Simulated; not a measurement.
# MoN: a relaxation, part 2 of 2

Aim: relax the cell and atoms of MoN.

DFT PBE, scalar-relativistic, plane waves, PAW. Earlier steps stand in the parts before.

**5. Results**

What follows sums up all 2 parts. Changes of volume or cell count from the first structure of part 1.

```
                                                               quantity                                                                       value
                                                           relaxed cell  a = 2.873 Å, b = 2.873 Å, c = 2.848 Å, α = 90.00°, β = 90.00°, γ = 120.00°
                                                   space group (0.01 Å)                                                             P-6m2 (No. 187)
                                                                 volume                                                               10.18 Å³/atom
formation energy (elements from runs with the same settings, not shown)                                                               -0.30 eV/atom
                                                        gap on the mesh                                                                none (metal)
  step 4, run with xc_grid 1, mp_grid.grid [12, 12, 9] (against step 3)                                                               +1.9 meV/atom
```

Relaxation lowered the volume by 1.2 %. A spin-polarised run here lost its starting moments, which speaks against magnetism, though one start doesn't rule it out.

Run times: 3 timed runs behind this (inputs of 2 atoms) took 3 to 50 s of wall time each, on one thread of Arm Neoverse V1. For example: PBE single point, 4.4 s; PBE cell relaxation, 50 s. Launch command: `dft run input.yaml --threads 1 --pin off --max-ram 2560MiB --backend cpu --events-out ev --progress --plain --runs-dir out`. This isn't a like-for-like benchmark. The hosts were shared, and the program was a development build.
